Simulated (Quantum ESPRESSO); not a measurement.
# ScAs (Fm-3m) in Quantum ESPRESSO: equation of state

Aim: energy against volume of ScAs in PBE, for its equilibrium volume and stiffness.

Everything below comes from runs of Quantum ESPRESSO 7.5. Logs are shortened: lines on timing, memory, paths and dates and some standing lists are left out, and cuts for length are marked.

## 1. The structure

The structure is cubic, space group Fm-3m (No. 225). Conventional cell: a = 5.464 Å, b = 5.464 Å, c = 5.464 Å, α = 90.00°, β = 90.00°, γ = 90.00°. As (site symmetry m-3m) has 6 Sc at 2.73 Å as nearest neighbours. Sc (site symmetry m-3m) has 6 As at 2.73 Å as nearest neighbours.

## 2. Single point, PBE, 19.17 Å³/atom

The input, pw.in:

```
&CONTROL
  calculation = 'scf'
  prefix = 'pwscf'
  outdir = './tmp'
  pseudo_dir = './pseudo'
  tprnfor = .true.
  tstress = .true.
  disk_io = 'nowf'
/
&SYSTEM
  ibrav = 0
  nat = 2
  ntyp = 2
  ecutwfc = 60
  ecutrho = 440
  nbnd = 14
  occupations = 'smearing'
  smearing = 'fd'
  degauss = 0.00367493
/
&ELECTRONS
  conv_thr = 4d-10
  electron_maxstep = 120
  mixing_beta = 0.5
/
ATOMIC_SPECIES
As    74.9216 As.pbe-n-rrkjus_psl.0.2.UPF
Sc    44.9559 Sc_ONCV_PBE-1.0.oncvpsp.upf
CELL_PARAMETERS angstrom
   0.0000000000    2.6762292490    2.6762292490
   2.6762292490    0.0000000000    2.6762292490
   2.6762292490    2.6762292490    0.0000000000
ATOMIC_POSITIONS crystal
As     0.5000000000    0.5000000000    0.5000000000
Sc     0.0000000000    0.0000000000    0.0000000000
K_POINTS automatic
8 8 8 0 0 0
```

Potentials or basis: SSSP 1.3 efficiency PBE.

Launch:

```console
$ OMP_NUM_THREADS=1 pw.x -in pw.in > pw.out
```

pw.out:

```text
This program is part of the open-source Quantum ESPRESSO suite
     for quantum simulation of materials; please cite
[... 6 lines left out ...]
     using ibrav=0 with symmetry is DISCOURAGED, use correct ibrav instead

     Subspace diagonalization in iterative solution of the eigenvalue problem:
     a serial algorithm will be used

     G-vector sticks info
     --------------------
     sticks:   dense  smooth     PW     G-vecs:    dense   smooth      PW
     Sum        1555     847    253                40533    16361    2733

     Using Slab Decomposition

     bravais-lattice index     =            0
     lattice parameter (alat)  =       7.1522  a.u.
     unit-cell volume          =     258.7001 (a.u.)^3
     number of atoms/cell      =            2
     number of atomic types    =            2
     number of electrons       =        16.00
     number of Kohn-Sham states=           14
     kinetic-energy cutoff     =      60.0000  Ry
     charge density cutoff     =     440.0000  Ry
     scf convergence threshold =      4.0E-10
     mixing beta               =       0.5000
     number of iterations used =            8  plain     mixing
     Exchange-correlation= PBE
                           (   1   4   3   4   0   0   0)

     celldm(1)=   7.152159  celldm(2)=   0.000000  celldm(3)=   0.000000
     celldm(4)=   0.000000  celldm(5)=   0.000000  celldm(6)=   0.000000

     crystal axes: (cart. coord. in units of alat)
               a(1) = (   0.000000   0.707107   0.707107 )
               a(2) = (   0.707107   0.000000   0.707107 )
               a(3) = (   0.707107   0.707107   0.000000 )

     reciprocal axes: (cart. coord. in units 2 pi/alat)
               b(1) = ( -0.707107  0.707107  0.707107 )
               b(2) = (  0.707107 -0.707107  0.707107 )
               b(3) = (  0.707107  0.707107 -0.707107 )

     PseudoPot. # 1 for As read from file:
     As.pbe-n-rrkjus_psl.0.2.UPF
     Pseudo is Ultrasoft + core correction, Zval =  5.0
     Generated using "atomic" code by A. Dal Corso  v.5.0.99 svn rev. 10869
     Using radial grid of 1209 points,  4 beta functions with:
                l(1) =   0
                l(2) =   0
                l(3) =   1
                l(4) =   1
     Q(r) pseudized with 0 coefficients

     PseudoPot. # 2 for Sc read from file:
     Sc_ONCV_PBE-1.0.oncvpsp.upf
     Pseudo is Norm-conserving, Zval = 11.0
     Generated using ONCVPSP code by D. R. Hamann
     Using radial grid of 1662 points,  6 beta functions with:
                l(1) =   0
                l(2) =   0
                l(3) =   1
                l(4) =   1
                l(5) =   2
                l(6) =   2

     atomic species   valence    mass     pseudopotential
     As                5.00    74.92160     As( 1.00)
     Sc               11.00    44.95590     Sc( 1.00)

     48 Sym. Ops., with inversion, found

   Cartesian axes

     site n.     atom                  positions (alat units)
         1        As     tau(   1) = (   0.7071068   0.7071068   0.7071068  )
         2        Sc     tau(   2) = (   0.0000000   0.0000000   0.0000000  )

     number of k points=    29  Fermi-Dirac smearing, width (Ry)=  0.0037
                       cart. coord. in units 2pi/alat
        k(    1) = (   0.0000000   0.0000000   0.0000000), wk =   0.0039062
        k(    2) = (   0.0883883   0.0883883  -0.0883883), wk =   0.0312500
        k(    3) = (   0.1767767   0.1767767  -0.1767767), wk =   0.0312500
        k(    4) = (   0.2651650   0.2651650  -0.2651650), wk =   0.0312500
        k(    5) = (  -0.3535534  -0.3535534   0.3535534), wk =   0.0156250
        k(    6) = (   0.1767767   0.0000000   0.0000000), wk =   0.0234375
[... 21 lines left out ...]
        k(   28) = (  -0.7071068   0.1767767   0.0000000), wk =   0.0468750
        k(   29) = (  -0.7071068   0.3535534   0.0000000), wk =   0.0234375

     Dense  grid:    40533 G-vectors     FFT dimensions: (  48,  48,  48)

     Smooth grid:    16361 G-vectors     FFT dimensions: (  36,  36,  36)

     Initial potential from superposition of free atoms

     starting charge      15.9971, renormalised to      16.0000
     Starting wfcs are   14 randomized atomic wfcs

     Self-consistent Calculation

     iteration #  1     ecut=    60.00 Ry     beta= 0.50
     Davidson diagonalization with overlap
     ethr =  1.00E-02,  avg # of iterations =  3.8

     Threshold (ethr) on eigenvalues was too large:
     Diagonalizing with lowered threshold

     Davidson diagonalization with overlap
     ethr =  4.14E-04,  avg # of iterations =  1.5

     total energy              =    -110.24174872 Ry
     estimated scf accuracy    <       0.06611837 Ry

     iteration #  2     ecut=    60.00 Ry     beta= 0.50
     Davidson diagonalization with overlap
     ethr =  4.13E-04,  avg # of iterations =  2.0

     total energy              =    -110.25812162 Ry
     estimated scf accuracy    <       0.01627860 Ry

     iteration #  3     ecut=    60.00 Ry     beta= 0.50
     Davidson diagonalization with overlap
     ethr =  1.02E-04,  avg # of iterations =  1.5

     total energy              =    -110.26171602 Ry
     estimated scf accuracy    <       0.00123355 Ry
[... 19 lines left out ...]
     total energy              =    -110.26179289 Ry
     estimated scf accuracy    <       0.00000016 Ry

     iteration #  7     ecut=    60.00 Ry     beta= 0.50
     Davidson diagonalization with overlap
     ethr =  9.84E-10,  avg # of iterations =  1.8

     total energy              =    -110.26179290 Ry
     estimated scf accuracy    <          4.7E-09 Ry

     iteration #  8     ecut=    60.00 Ry     beta= 0.50
     Davidson diagonalization with overlap
     ethr =  2.96E-11,  avg # of iterations =  2.3

     End of self-consistent calculation

          k = 0.0000 0.0000 0.0000 (  2085 PWs)   bands (ev):

   -39.0395 -17.6394 -17.6394 -17.6394  -1.5713  11.3394  11.3394  11.3394
    11.4115  11.4115  11.4115  11.8396  11.8396  15.9846

          k = 0.0884 0.0884-0.0884 (  2028 PWs)   bands (ev):

   -39.0379 -17.6583 -17.6411 -17.6411  -1.3676   9.6593  10.1896  10.1896
    11.6041  11.6041  12.0719  13.2039  13.2039  16.9525

          k = 0.1768 0.1768-0.1768 (  2027 PWs)   bands (ev):

   -39.0342 -17.7034 -17.6450 -17.6450  -0.8077   7.6281   9.1598   9.1598
    12.1025  12.1025  12.3994  14.8284  14.8284  17.1376

          k = 0.2652 0.2652-0.2652 (  2024 PWs)   bands (ev):

   -39.0305 -17.7479 -17.6489 -17.6489  -0.0883   5.9619   8.5177   8.5177
    12.7290  12.7290  12.9451  15.6641  16.2196  16.2196
[... 113 lines left out ...]
   -39.0265 -17.7253 -17.7048 -17.6668   0.3039   6.4909   7.3384   8.3157
    12.6553  12.7065  13.5653  13.6287  14.8347  18.0136

          k =-0.7071 0.1768 0.0000 (  2032 PWs)   bands (ev):

   -39.0255 -17.7346 -17.6905 -17.6828   0.2205   6.6592   8.1355   8.4950
    11.2287  13.0981  13.3837  13.4953  14.0621  16.7033

          k =-0.7071 0.3536 0.0000 (  2048 PWs)   bands (ev):

   -39.0255 -17.7125 -17.7125 -17.6843   0.3428   7.1851   7.1851   7.8153
    12.7129  12.7129  13.3830  13.4971  13.9486  19.8065

     the Fermi energy is    10.3170 ev

!    total energy              =    -110.26179290 Ry
     estimated scf accuracy    <          1.1E-10 Ry
     smearing contrib. (-TS)   =      -0.00023321 Ry
     internal energy E=F+TS    =    -110.26155969 Ry

     The total energy is F=E-TS. E is the sum of the following terms:
     one-electron contribution =     -32.10362068 Ry
     hartree contribution      =      21.19402219 Ry
     xc contribution           =     -21.32077988 Ry
     ewald contribution        =     -78.03118132 Ry

     convergence has been achieved in   8 iterations

     Forces acting on atoms (cartesian axes, Ry/au):

     atom    1 type  1   force =     0.00000000    0.00000000    0.00000000
     atom    2 type  2   force =    -0.00000000    0.00000000    0.00000000

     Total force =     0.000000     Total SCF correction =     0.000000

     Computing stress (Cartesian axis) and pressure

          total   stress  (Ry/bohr**3)                   (kbar)     P=       74.39
   0.00050569  -0.00000000  -0.00000000           74.39       -0.00       -0.00
  -0.00000000   0.00050569  -0.00000000           -0.00       74.39       -0.00
  -0.00000000  -0.00000000   0.00050569           -0.00       -0.00       74.39

=------------------------------------------------------------------------------=
   JOB DONE.
=------------------------------------------------------------------------------=
```

Wall time 13 s (1 thread of Intel Xeon 6975P-C (Granite Rapids), shared host); peak memory 0.11 GiB.

What came out:

```yaml
Free_energy: -1500.1881 eV
Pressure: 7.4 GPa
Band_gap_on_the_k_mesh: none (metal or under the smearing width)
```

## 3. Single point, PBE, 19.58 Å³/atom

pw.in, as its differences from that of step 2:

```diff
@@ -29,5 +29,5 @@
 CELL_PARAMETERS angstrom
-   0.0000000000    2.6762292490    2.6762292490
-   2.6762292490    0.0000000000    2.6762292490
-   2.6762292490    2.6762292490    0.0000000000
+   0.0000000000    2.6950765548    2.6950765548
+   2.6950765548    0.0000000000    2.6950765548
+   2.6950765548    2.6950765548    0.0000000000
 ATOMIC_POSITIONS crystal
```

Potentials or basis: SSSP 1.3 efficiency PBE.

Launch:

```console
$ OMP_NUM_THREADS=1 pw.x -in pw.in > pw.out
```

It took 14 s on 1 thread of Intel Xeon 6975P-C (Granite Rapids), shared host; peak memory 0.11 GiB.

It converged, with:

| Quantity | Value |
| --- | --- |
| Free energy | -1500.2201 eV |
| Pressure | 5.1 GPa |
| Band gap on the k mesh | none (metal or under the smearing width) |

## 4. Single point, PBE, 19.98 Å³/atom

pw.in, as its differences from that of step 3:

```diff
@@ -29,5 +29,5 @@
 CELL_PARAMETERS angstrom
-   0.0000000000    2.6950765548    2.6950765548
-   2.6950765548    0.0000000000    2.6950765548
-   2.6950765548    2.6950765548    0.0000000000
+   0.0000000000    2.7136638771    2.7136638771
+   2.7136638771    0.0000000000    2.7136638771
+   2.7136638771    2.7136638771    0.0000000000
 ATOMIC_POSITIONS crystal
```

Launch:

```console
$ OMP_NUM_THREADS=1 pw.x -in pw.in > pw.out
```

It took 8.7 s on 1 thread of Intel Xeon 6975P-C (Granite Rapids), shared host; peak memory 0.11 GiB.

The run converged. Its results:

```
Free energy            : -1500.2409 eV
Pressure               : 3.1 GPa
Band gap on the k mesh : none (metal or under the smearing width)
```

## 5. Single point, PBE, 20.39 Å³/atom

pw.in, as its differences from that of step 4:

```diff
@@ -29,5 +29,5 @@
 CELL_PARAMETERS angstrom
-   0.0000000000    2.7136638771    2.7136638771
-   2.7136638771    0.0000000000    2.7136638771
-   2.7136638771    2.7136638771    0.0000000000
+   0.0000000000    2.7320000000    2.7320000000
+   2.7320000000    0.0000000000    2.7320000000
+   2.7320000000    2.7320000000    0.0000000000
 ATOMIC_POSITIONS crystal
```

Launch:

```console
$ OMP_NUM_THREADS=1 pw.x -in pw.in > pw.out
```

Run time: 15 s. Hardware: 1 thread of Intel Xeon 6975P-C (Granite Rapids), shared host; peak memory 0.12 GiB.

It converged, with:

```
Free energy            : -1500.2516 eV
Pressure               : 1.2 GPa
Band gap on the k mesh : none (metal or under the smearing width)
```

## 6. Single point, PBE, 20.80 Å³/atom

pw.in, as its differences from that of step 5:

```diff
@@ -29,5 +29,5 @@
 CELL_PARAMETERS angstrom
-   0.0000000000    2.7320000000    2.7320000000
-   2.7320000000    0.0000000000    2.7320000000
-   2.7320000000    2.7320000000    0.0000000000
+   0.0000000000    2.7500932425    2.7500932425
+   2.7500932425    0.0000000000    2.7500932425
+   2.7500932425    2.7500932425    0.0000000000
 ATOMIC_POSITIONS crystal
```

Potentials or basis: SSSP 1.3 efficiency PBE.

Launch:

```console
$ OMP_NUM_THREADS=1 pw.x -in pw.in > pw.out
```

Wall time 9.6 s (1 thread of Intel Xeon 6975P-C (Granite Rapids), shared host); peak memory 0.12 GiB.

Results (log left out):

* Free energy: -1500.2532 eV
* Pressure: -0.6 GPa
* Band gap on the k mesh: none (metal or under the smearing width)

## 7. Single point, PBE, 21.21 Å³/atom

pw.in, as its differences from that of step 6:

```diff
@@ -29,5 +29,5 @@
 CELL_PARAMETERS angstrom
-   0.0000000000    2.7500932425    2.7500932425
-   2.7500932425    0.0000000000    2.7500932425
-   2.7500932425    2.7500932425    0.0000000000
+   0.0000000000    2.7679514912    2.7679514912
+   2.7679514912    0.0000000000    2.7679514912
+   2.7679514912    2.7679514912    0.0000000000
 ATOMIC_POSITIONS crystal
```

Launch:

```console
$ OMP_NUM_THREADS=1 pw.x -in pw.in > pw.out
```

Run time: 15 s. Hardware: 1 thread of Intel Xeon 6975P-C (Granite Rapids), shared host; peak memory 0.12 GiB.

The run converged. Its results:

```
Free energy            : -1500.2463 eV
Pressure               : -2.1 GPa
Band gap on the k mesh : none (metal or under the smearing width)
```

## 8. Single point, PBE, 21.61 Å³/atom

pw.in, as its differences from that of step 7:

```diff
@@ -29,5 +29,5 @@
 CELL_PARAMETERS angstrom
-   0.0000000000    2.7679514912    2.7679514912
-   2.7679514912    0.0000000000    2.7679514912
-   2.7679514912    2.7679514912    0.0000000000
+   0.0000000000    2.7855822309    2.7855822309
+   2.7855822309    0.0000000000    2.7855822309
+   2.7855822309    2.7855822309    0.0000000000
 ATOMIC_POSITIONS crystal
```

Launch:

```console
$ OMP_NUM_THREADS=1 pw.x -in pw.in > pw.out
```

It took 14 s on 1 thread of Intel Xeon 6975P-C (Granite Rapids), shared host; peak memory 0.12 GiB.

It converged, with:

```
Free energy            : -1500.2320 eV
Pressure               : -3.5 GPa
Band gap on the k mesh : none (metal or under the smearing width)
```

## 9. Equation of state, PBE

Potentials or basis: SSSP 1.3 efficiency PBE.

This step only gathers the single runs of the series.

What came out:

* Equilibrium volume: 20.67 Å³/atom
* Bulk modulus: 86 GPa
* Pressure derivative of the bulk modulus: 3.9

Energy against volume, from the lowest point:
```
volume (Å³/atom)  energy (meV/atom)
          19.168              32.52
          19.576              16.53
          19.983               6.12
          20.391               0.76
          20.799               0.00
          21.207               3.41
          21.615              10.59
```

PBE usually gives volumes a little too large and moduli too small. Zero-point motion and thermal expansion aren't in these numbers.
